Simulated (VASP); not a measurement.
Runs of VASP 6.6.1 on AgI. The structure is cubic, space group Fm-3m (No. 225). The conventional cell has a = 6.169 Å, b = 6.169 Å, c = 6.169 Å, α = 90.00°, β = 90.00°, γ = 90.00°. Around I (site symmetry m-3m) lie 6 Ag at 3.08 Å. Ag (site symmetry m-3m) has 6 I at 3.08 Å as nearest neighbours. Measurements of this composition are mostly on another form, of space group No. 229.

| task | level | spin | screening parameter | exchange at q = 0 | gap on the mesh (eV) | pressure (GPa) |
| --- | --- | --- | --- | --- | --- | --- |
| band structure | HSE03 | off | - | - | 1.69 | -0.3 |
| single point | HSE06 | SOC, no magnetisation | 0.2 1/A | - | - | -0.3 |
| band structure | PBE0 | off | - | truncated | (a) | -0.4 |
| band structure | HSE06 | off | 0.2 1/A | - | 1.90 | -0.3 |

Alike in all rows: potentials or basis VASP PAW PBE potentials, release 64 (I, Ag); cell as given; k mesh 6 × 6 × 6; cutoff (eV) 520; smearing gaussian 0.02 eV.

Question: Estimate the missing entries.

Answer: (a) 2.55.

Caveats: the PAW data sets were made with another functional, which shifts forces and pressure a little; spin-orbit coupling is left out, which moves the levels of the heavy elements (some runs).

A k mesh can miss the band edges, and rows without SOC leave out spin-orbit coupling on Ag, I.

Wall-clock times with 2 atoms in the input: HSE06 single point with spin-orbit coupling, 12 min; PBE0 band structure, 13 min; HSE03 band structure, 13 min; HSE06 band structure, 15 min. They ran on 4 MPI ranks of Intel Xeon 6975P-C (Granite Rapids). Launch command of the longest: `mpirun -np 4 vasp_std > vasp.out`. This isn't a like-for-like benchmark. The hosts were shared with other jobs.
